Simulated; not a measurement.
## MgPd under pressure

Theory: DFT PBE, scalar-relativistic, plane waves, PAW. (420 eV cutoff, 14×14×14 k-mesh, Gaussian smearing of 0.10 eV, no spin polarisation)

Starting point, cell and atoms relaxed:

```
CELL_PARAMETERS angstrom
3.18614 0.00000 0.00000
0.00000 3.18614 0.00000
0.00000 0.00000 3.18614
ATOMIC_POSITIONS crystal
Mg 0.00000 0.00000 0.00000
Pd 0.50000 0.50000 0.50000
```

Cell and atoms are relaxed at each pressure within the symmetry of the start, at zero temperature, so transitions that lower the symmetry aren't seen. The k-mesh given is that at zero pressure and may differ at others. a, b and c are the lengths of the cell vectors above. ΔH is E + PV over the energy at zero pressure.

```csv
P (GPa),V (Å³/atom),V/V0,a (Å),b (Å),c (Å),ΔH (eV/atom)
-1,16.35,1.011,3.198,3.198,3.198,-0.101
0,16.17,1.000,3.186,3.186,3.186,0.000
1,16.01,0.990,3.175,3.175,3.175,0.100
4,15.55,0.962,3.145,3.145,3.145,0.395
12,14.61,0.903,3.080,3.080,3.080,1.147
25,13.54,0.837,3.003,3.003,3.003,2.286
50,12.23,0.756,2.903,2.903,2.903,4.288
90,10.95,0.677,2.797,2.797,2.797,7.168
```

Run times: 8 of the runs behind this (inputs of 2 atoms) took 5.2 to 16 s of wall time each (median 8.6 s), on one thread of Arm Neoverse V1 (where recorded). For example: PBE cell relaxation, 16 s. Some hosts were shared with other jobs. The program was a development build.
